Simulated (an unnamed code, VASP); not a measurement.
One calculation of GaN, two programs

```
CELL_PARAMETERS angstrom
0.00000 2.13337 2.13337
2.13337 0.00000 2.13337
2.13337 2.13337 0.00000
ATOMIC_POSITIONS crystal
Ga 0.50000 0.50000 0.50000
N 0.00000 0.00000 0.00000
```

Alike in both runs: task relaxation of cell and atoms; functional PBE; k mesh 14 × 14 × 14; occupations gaussian, width 0.02 eV; no spin polarisation.

|  | VASP | unnamed code |
| --- | --- | --- |
| version | VASP 6.6.1 | unnamed code |
| potentials or method | VASP PAW PBE potentials, release 64 (Ga_d, N) | scalar-relativistic, plane waves, PAW |
| plane-wave cutoff (eV) | 600 | 420 |
| valence electrons in the cell | 18 | 18 |

```csv
,VASP,unnamed code,unnamed code less VASP
"gap on the k mesh at the Fermi level, each at its own relaxed structure (eV)",0.39,0.42,+0.027
relaxed volume (Å³/atom),9.75,9.72,-0.029
relaxed cell length with the largest relative difference (Å),3.021,3.018,-0.0029
```

PBE usually gives volumes a little too large and moduli too small. Zero-point motion and thermal expansion aren't in these numbers.

How long it took:

|  | VASP | unnamed code |
| --- | --- | --- |
| wall time | not given | 8.5 s |
| run on | 1 core | 1 thread |
| processor | Intel Xeon Platinum 8488C (Sapphire Rapids) | Intel Xeon Platinum 8259CL (Skylake/Cascade Lake) |
| launch command | `mpirun -np 1 vasp_std > vasp.out` | `dft run input.yaml --threads 1 --pin off --max-ram 2560MiB --backend cpu --events-out ev --progress --plain --runs-dir out` |

Each time is that of a single run on a shared host, so it is rough. The unnamed code's time covers its whole relaxation, of 4 steps. The unnamed code was a development build. These times show the scale of the cost.
